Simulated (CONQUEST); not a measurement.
The system is SnS.

```
CELL_PARAMETERS angstrom
3.98700 0.00000 0.00000
0.00000 4.33400 0.00000
0.00000 0.00000 11.20000
ATOMIC_POSITIONS crystal
Sn 0.75044 0.87357 0.87733
Sn 0.25581 0.37851 0.61899
Sn 0.74607 0.62687 0.38143
Sn 0.25227 0.11504 0.11992
S 0.74190 0.52677 0.15252
S 0.24503 0.01606 0.34550
S 0.73995 0.96751 0.64773
S 0.26062 0.48079 0.85623
```

The cell isn't the ideal one: atoms moved at random, drawn with an rms of 0.05 Å.

Base run:

```yaml
Program: CONQUEST 1.3
Functional: PBE
Potentials_or_basis: PseudoDojo NC PBE, DZP, multi-site functions of range 5 bohr, grid cutoff 120 Ha
k_mesh: 7 × 6 × 3
Occupations: fermi-dirac, width 0.05 eV
Spin: no spin polarisation
```

Its results: band gap on the k mesh 1.56 eV, indirect (least direct gap 1.88 eV); pressure 3.2 GPa; largest force 0.823 eV/Å.

The run is repeated on the same cell with these changes: potentials or basis from PseudoDojo NC PBE, DZP, multi-site functions of range 5 bohr, grid cutoff 120 Ha to PseudoDojo NC PBE, DZ, grid cutoff 120 Ha. What comes out?

Band gap on the k mesh 0.95 eV, indirect (least direct gap 1.12 eV); pressure 6.9 GPa; largest force 1.419 eV/Å.

Caveats: spin-orbit coupling is left out, which moves the levels of the heavy elements; an odd mesh through Γ misses points on the zone boundary, where band edges often lie; the basis of atomic orbitals isn't converged, which shifts pressures, moduli and gaps; multi-site functions contract the basis, which raises the energy a little and makes forces and stress less exact (some runs); the atomic basis is small (some runs).

Of two timed runs behind this (PBE single point), the shorter took 40 s of wall time and the longer 68 s, on one thread of Intel Xeon 6975P-C (Granite Rapids). Launch command: `Conquest`. The hosts were shared with other jobs.
